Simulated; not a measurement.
## PbS (Fm-3m), a vibration from a frozen displacement

The calculation used DFT LDA, scalar-relativistic, plane waves, PAW. Settings: plane waves to 420 eV, k-mesh 10×10×10 (Γ-centred), Gaussian smearing 0.03 eV. Spin–orbit coupling is left out, which matters for the heavy elements here. No spin polarisation. Energies are free energies at this smearing, counted from the undisturbed cell; pressure is positive in compression.

The starting cell (as given, not relaxed at this level; it stands at -2.5 GPa):

```
Pb S
1.0
     0.00000    2.96500    2.96500
     2.96500    0.00000    2.96500
     2.96500    2.96500    0.00000
Pb S
1 1
Direct
  0.00000 0.00000 0.00000
  0.50000 0.50000 0.50000
```

Every S atom is moved by x along the Cartesian unit vector (0.000, 0.000, 1.000); the cell and all other atoms stay fixed. The cell's volume is 52.13 Å³; the moved atoms weigh 32.060 u together and the others 207.200 u. Some rows repeat others by symmetry and weren't run.

| x (Å) | ΔE (meV/cell) | total force on the moved atoms along the move (eV/Å) | pressure (GPa) |
| --- | --- | --- | --- |
| -0.5000 | 213.81 | 1.5971 | 2.0845 |
| -0.4375 | 130.34 | 1.0959 | 0.8305 |
| -0.3750 | 74.29 | 0.7162 | -0.1710 |
| -0.3125 | 38.71 | 0.4379 | -0.9594 |
| -0.2500 | 17.79 | 0.2439 | -1.5657 |
| -0.1875 | 6.79 | 0.1183 | -2.0131 |
| -0.1250 | 1.90 | 0.0458 | -2.3177 |
| -0.0625 | 0.27 | 0.0112 | -2.4889 |
| 0.0000 | 0.00 | 0.0000 | -2.5388 |
| 0.0625 | 0.27 | -0.0112 | -2.4889 |
| 0.1250 | 1.90 | -0.0458 | -2.3177 |
| 0.1875 | 6.79 | -0.1183 | -2.0131 |
| 0.2500 | 17.79 | -0.2439 | -1.5657 |
| 0.3125 | 38.71 | -0.4379 | -0.9594 |
| 0.3750 | 74.29 | -0.7162 | -0.1710 |
| 0.4375 | 130.34 | -1.0959 | 0.8305 |
| 0.5000 | 213.81 | -1.5971 | 2.0845 |

**Question.** What frequency belongs to this motion?

**Answer.** The force constant is k = −dF/dx = 0.179 eV/Å², from the parabola through x = -0.0625, 0 and 0.0625. In every cell the moved atoms swing against the rest, so the mass is μ = m₁m₂/(m₁ + m₂) = 27.764 u, and ν̃ = 521.5 cm⁻¹ × √(|k|/μ) = 42 cm⁻¹, at this cell's pressure of -2.5 GPa. To first order in x, and within 1 %, the force on every atom lies along the move and, within each of the two groups, in proportion to the atom's mass, so this is itself a mode at the zone centre of this cell, taken without macroscopic field (the transverse frequency in a polar insulator).

**Question.** How far does the harmonic law reach?

**Answer.** At x = -0.500 Å, kx²/2 = 22.40 meV against the computed 213.81 meV (+854.5 %): the well stiffens in this direction at large amplitude.

Cost: 9 of the runs behind this (LDA single point; inputs of 2 atoms) took 1.8 to 7 s of wall time each (median 6.7 s), on one thread (processor not recorded). The program was a development build.
